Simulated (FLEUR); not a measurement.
# PbI2 (P-3m1) in FLEUR: further runs, part 2 of 2

FLEUR MaX-R8.1 (later development tree). Earlier steps stand in the parts before.

### Step 4. Equation of state, PBE, 40.95 Å³/atom (volume scaled by 0.98)

Changes to inp.xml since step 3:

```diff
@@ -24,3 +24,3 @@
       <xi:include xmlns:xi="http://www.w3.org/2001/XInclude" href="sym.xml"> </xi:include>
-      <bulkLattice scale="0.9864848297">
+      <bulkLattice scale="0.9932883884">
          <bravaisMatrix>
```

Started as:

```
$ inpgen -f crystal.txt -profile fastHighL
$ # inp.xml edited to the form shown
$ fleur_MPI
```

It took 3.3 min on 1 thread of Arm Neoverse V2, shared host; peak memory 0.12 GiB.

The run converged. Its results:

| Item | Value |
| --- | --- |
| Free energy | -956924.4019 eV |
| Band gap on the k mesh | 2.20 eV, direct |
| Valence electrons inside the program's atomic spheres | Pb 17.91; I 20.88 (radii Pb 2.66, I 2.58 bohr) |

Caveat: spin-orbit coupling is left out, which as a rule narrows the gap of such compounds by several tenths of an eV; an odd mesh through Γ misses points on the zone boundary, where band edges often lie; this functional lacks dispersion, which binds the layers, so the pressure and a relaxed spacing across them are unreliable.

### Step 5. Equation of state, PBE, 41.79 Å³/atom

Changes to inp.xml since step 4:

```diff
@@ -24,3 +24,3 @@
       <xi:include xmlns:xi="http://www.w3.org/2001/XInclude" href="sym.xml"> </xi:include>
-      <bulkLattice scale="0.9932883884">
+      <bulkLattice scale="1.0000000000">
          <bravaisMatrix>
```

Started as:

```
$ inpgen -f crystal.txt -profile fastHighL
$ # inp.xml edited to the form shown
$ fleur_MPI
```

It took 3.2 min on 1 thread of Arm Neoverse V2, shared host; peak memory 0.12 GiB.

The run converged. Its results:

* Free energy: -956924.4359 eV
* Band gap on the k mesh: 2.22 eV, direct
* Valence electrons inside the program's atomic spheres: Pb 17.89; I 20.87 (radii Pb 2.66, I 2.58 bohr)

Caveat: spin-orbit coupling is left out, which as a rule narrows the gap of such compounds by several tenths of an eV; an odd mesh through Γ misses points on the zone boundary, where band edges often lie; this functional lacks dispersion, which binds the layers, so the pressure and a relaxed spacing across them are unreliable.

### Step 6. Equation of state, PBE, 42.62 Å³/atom (volume scaled by 1.02)

Changes to inp.xml since step 5:

```diff
@@ -24,3 +24,3 @@
       <xi:include xmlns:xi="http://www.w3.org/2001/XInclude" href="sym.xml"> </xi:include>
-      <bulkLattice scale="1.0000000000">
+      <bulkLattice scale="1.0066227096">
          <bravaisMatrix>
```

Potentials or basis: all-electron, FLAPW.

Started as:

```
$ inpgen -f crystal.txt -profile fastHighL
$ # inp.xml edited to the form shown
$ fleur_MPI
```

It took 3.1 min on 1 thread of Arm Neoverse V2, shared host; peak memory 0.12 GiB.

The run converged. Its results:

* Free energy: -956924.4601 eV
* Band gap on the k mesh: 2.24 eV, direct
* Valence electrons inside the program's atomic spheres: Pb 17.88; I 20.86 (radii Pb 2.66, I 2.58 bohr)

Caveat: spin-orbit coupling is left out, which as a rule narrows the gap of such compounds by several tenths of an eV; an odd mesh through Γ misses points on the zone boundary, where band edges often lie; this functional lacks dispersion, which binds the layers, so the pressure and a relaxed spacing across them are unreliable.

### Step 7. Equation of state, PBE, 43.46 Å³/atom (volume scaled by 1.04)

Changes to inp.xml since step 6:

```diff
@@ -24,3 +24,3 @@
       <xi:include xmlns:xi="http://www.w3.org/2001/XInclude" href="sym.xml"> </xi:include>
-      <bulkLattice scale="1.0066227096">
+      <bulkLattice scale="1.0131594038">
          <bravaisMatrix>
```

Started as:

```
$ inpgen -f crystal.txt -profile fastHighL
$ # inp.xml edited to the form shown
$ fleur_MPI
```

It took 3.2 min on 1 thread of Arm Neoverse V2, shared host; peak memory 0.13 GiB.

It converged, with:

```yaml
Free_energy: -956924.4753 eV
Band_gap_on_the_k_mesh: 2.25 eV, direct
Valence_electrons_inside_the_program's_atomic_spheres: Pb 17.86; I 20.86 (radii Pb 2.66, I 2.58 bohr)
```

Caveat: spin-orbit coupling is left out, which as a rule narrows the gap of such compounds by several tenths of an eV; an odd mesh through Γ misses points on the zone boundary, where band edges often lie; this functional lacks dispersion, which binds the layers, so the pressure and a relaxed spacing across them are unreliable.

### Step 8. Equation of state, PBE, 44.30 Å³/atom (volume scaled by 1.06)

Changes to inp.xml since step 7:

```diff
@@ -24,3 +24,3 @@
       <xi:include xmlns:xi="http://www.w3.org/2001/XInclude" href="sym.xml"> </xi:include>
-      <bulkLattice scale="1.0131594038">
+      <bulkLattice scale="1.0196128224">
          <bravaisMatrix>
```

Started as:

```
$ inpgen -f crystal.txt -profile fastHighL
$ # inp.xml edited to the form shown
$ fleur_MPI
```

It took 3.3 min on 1 thread of Arm Neoverse V2, shared host; peak memory 0.13 GiB.

It converged, with:

- Free energy: -956924.4826 eV
- Band gap on the k mesh: 2.26 eV, direct
- Valence electrons inside the program's atomic spheres: Pb 17.85; I 20.85 (radii Pb 2.66, I 2.58 bohr)

Caveat: spin-orbit coupling is left out, which as a rule narrows the gap of such compounds by several tenths of an eV; an odd mesh through Γ misses points on the zone boundary, where band edges often lie; this functional lacks dispersion, which binds the layers, so the pressure and a relaxed spacing across them are unreliable.

### Step 9. Equation of state, PBE

Potentials or basis: all-electron, FLAPW.

No new run: the results of the series are fitted here.

Results:

| Quantity | Value |
| --- | --- |
| Equilibrium volume | 44.72 Å³/atom (rough: see the caveat) |
| Bulk modulus at fixed shape and positions | 23 GPa (rough) |

Energy against volume, from the lowest point:
| volume (Å³/atom) | energy (meV/atom) |
| --- | --- |
| 39.281 | 60.96 |
| 40.117 | 41.91 |
| 40.953 | 26.92 |
| 41.788 | 15.58 |
| 42.624 | 7.52 |
| 43.460 | 2.45 |
| 44.296 | 0.00 |

Caveat: the minimum lies near or beyond the end of the volumes run; the cell was scaled at fixed shape and fractional positions, which overstates the stiffness of a crystal with free parameters, most of all of layers and chains; this functional lacks dispersion, which binds the layers, so the pressure and a relaxed spacing across them are unreliable. Spin-orbit coupling is left out, which matters for the levels of I, Pb.
